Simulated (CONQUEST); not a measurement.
The system is SnTe.

```xyz
4
Lattice="4.4560 0.0000 0.0000 0.0000 4.4560 0.0000 0.0000 0.0000 6.3017" Properties=species:S:1:pos:R:3 pbc="T T T"
Te    0.0000    0.0000    3.1509
Te    2.2280    2.2280    0.0000
Sn    0.0000    0.0000    0.0000
Sn    2.2280    2.2280    3.1509
```

- Program: CONQUEST 1.3
- Task: single point
- Functional: PBE
- Potentials or basis: PseudoDojo NC PBE, DZP, grid cutoff 120 Ha
- k mesh: 6 × 6 × 4
- Occupations: fermi-dirac, width 0.05 eV
- Spin: no spin polarisation

On this cell: pressure 2.6 GPa; largest force zero by symmetry; band gap on the k mesh none (metal or under the smearing width).

The same run follows on a disturbed copy (atoms moved at random, drawn with an rms of 0.05 Å):

```
CELL_PARAMETERS angstrom
4.45597 0.00000 0.00000
0.00000 4.45597 0.00000
0.00000 0.00000 6.30170
ATOMIC_POSITIONS crystal
Te 0.00817 0.00814 0.50228
Te 0.50818 0.50814 0.00228
Sn 0.49335 0.50671 0.49688
Sn 0.99335 0.00671 0.99688
```

Task: What does the disturbed cell give?

Result: The energy (extrapolated to zero smearing) moves by +0.1 meV/atom; pressure 2.6 GPa; largest force 0.036 eV/Å; band gap on the k mesh 0.06 eV.

Forces on the atoms (eV/Å):
```
Te  -0.016  0.004 -0.009
Te  -0.016  0.004 -0.009
Sn   0.026 -0.003  0.025
Sn   0.026 -0.003  0.025
```

The forces don't sum to zero, so they hold noise of the program's grid.

Caveats: the basis of atomic orbitals isn't converged, which shifts pressures, moduli and gaps; the run breaks the cell's symmetry a little (some runs); spin-orbit coupling is left out, which moves the levels of the heavy elements (some runs).

A k mesh can miss the band edges.

Of two timed runs behind this (PBE single point), the shorter took 75 s of wall time and the longer 80 s, on one thread of Intel Xeon Platinum 8259CL (Skylake/Cascade Lake). Launch command: `Conquest`. The hosts were shared with other jobs, which can slow a run.
